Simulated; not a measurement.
# In5AgSe8: the band gap up the ladder of functionals

The task here is to estimate one member of a computed series from the others.

Code: an electronic-structure code. PAW datasets, plane waves. No spin polarisation and no zero-point or thermal motion.

## Starting point

The cell was relaxed beforehand with r2SCAN.

It is tetragonal, P-42m (No. 111); conventional cell a = 5.839 Å, c = 11.959 Å, 29.12 Å³ an atom. Around In lie 4 Se at 2.57–2.67 Å; around In lie 4 Se at 2.62 Å; around Ag lie 4 Se at 2.66 Å; around Se lie 3 In at 2.62–2.67 Å; around Se lie 2 In at 2.57 Å and 1 Ag at 2.66 Å.

The structure in full:

```cif
data_structure
_symmetry_space_group_name_H-M 'P 1'
_symmetry_Int_Tables_number 1
_cell_length_a 5.8386
_cell_length_b 5.8386
_cell_length_c 11.9594
_cell_angle_alpha 90.000
_cell_angle_beta 90.000
_cell_angle_gamma 90.000
_cell_volume 407.68
loop_
_atom_site_label
_atom_site_type_symbol
_atom_site_fract_x
_atom_site_fract_y
_atom_site_fract_z
_atom_site_occupancy
In1 In 0.50000 0.00000 0.25304 1
In2 In 0.50000 0.00000 0.74696 1
In3 In 0.00000 0.50000 0.74696 1
In4 In 0.00000 0.50000 0.25304 1
In5 In 0.50000 0.50000 0.00000 1
Ag1 Ag 0.00000 0.00000 0.50000 1
Se1 Se 0.77167 0.77167 0.11248 1
Se2 Se 0.27086 0.72914 0.37962 1
Se3 Se 0.72914 0.72914 0.62038 1
Se4 Se 0.72914 0.27086 0.37962 1
Se5 Se 0.77167 0.22833 0.88752 1
Se6 Se 0.27086 0.27086 0.62038 1
Se7 Se 0.22833 0.22833 0.11248 1
Se8 Se 0.22833 0.77167 0.88752 1
```

Set-up of the first run:

Input file input.yaml:

```yaml
crystal:
  lattice:
    - [5.8385608064, 0.0, 0.0]
    - [0.0, 5.8385608064, 0.0]
    - [0.0, 0.0, 11.9594135502]
  atoms:
    - { symbol: In, position: [0.5, 0.0, 0.2530419739] }
    - { symbol: In, position: [0.5, 0.0, 0.7469580261] }
    - { symbol: In, position: [0.0, 0.5, 0.7469580261] }
    - { symbol: In, position: [0.0, 0.5, 0.2530419739] }
    - { symbol: In, position: [0.5, 0.5, 0.0] }
    - { symbol: Ag, position: [0.0, 0.0, 0.5] }
    - { symbol: Se, position: [0.7716716277, 0.7716716277, 0.1124765873] }
    - { symbol: Se, position: [0.2708617111, 0.7291382889, 0.3796220728] }
    - { symbol: Se, position: [0.7291382889, 0.7291382889, 0.6203779272] }
    - { symbol: Se, position: [0.7291382889, 0.2708617111, 0.3796220728] }
    - { symbol: Se, position: [0.7716716277, 0.2283283723, 0.8875234127] }
    - { symbol: Se, position: [0.2708617111, 0.2708617111, 0.6203779272] }
    - { symbol: Se, position: [0.2283283723, 0.2283283723, 0.1124765873] }
    - { symbol: Se, position: [0.2283283723, 0.7716716277, 0.8875234127] }
kpoints:
  mp_grid: { grid: [4, 4, 2] }
  band_path:
    path:
      - [[0.0, 0.0, 0.0], [-9.558297812862e-53, 0.5, -2.740996088053e-33], [0.5, 0.5, -2.740996088053e-33], [0.0, 0.0, 0.0], [-5.509330846425e-86, -2.239382360734e-50, 0.5], [-9.558297812862e-53, 0.5, 0.5], [0.5, 0.5, 0.5], [-5.509330846425e-86, -2.239382360734e-50, 0.5]]
      - [[-9.558297812862e-53, 0.5, -2.740996088053e-33], [-9.558297812862e-53, 0.5, 0.5]]
      - [[0.5, 0.5, -2.740996088053e-33], [0.5, 0.5, 0.5]]
    npoints: 10
hamiltonian:
  xc: pbe
scf:
  occupations: { method: fermi_dirac, width: 0.02 }
  n_extra_bands: 7
output:
  forces: true
  stress: true
  eigenvalues: true
```

Among the steps run: PBE bands along the symmetry lines; r2SCAN; Single point with HSE06; PBE+SOC; PBE0.

One of the session's tables, all rows but one given; the rest of the session is left out.

| level | gap (eV) |
| --- | --- |
| PBE | 0.33 |
| r2SCAN | ? |
| HSE06 | 1.17 |
| PBE+SOC | 0.33 |
| PBE0 | 1.80 |

Q: Estimate the row for r2SCAN from the others.

The run gave: gap (eV): 0.66. In the column «gap (eV)» it lies between PBE+SOC (0.33) and HSE06 (1.17).

PBE reaches 28 % of the HSE06 value, and r2SCAN 56 %. PBE0 lies 0.63 eV above HSE06, which differs from it by screening the long-range exchange.

To keep in mind: Warnings in the runs' records: stress scf threshold loose, stress exchange threshold loose.

Time and hardware: 5 timed runs behind this (inputs of 14 atoms) took 12 s to 4.1 min of wall time each (median 25 s), on one NVIDIA H100 GPU, with 2 threads of AMD EPYC 7R13 (Zen 3). Of these: PBE band structure, 12 s; r2SCAN single point, 18 s; HSE06 single point, 3.6 min; PBE0 single point, 4.1 min. This isn't a like-for-like benchmark. The hosts were shared, so the times are rough. The program was a development build.
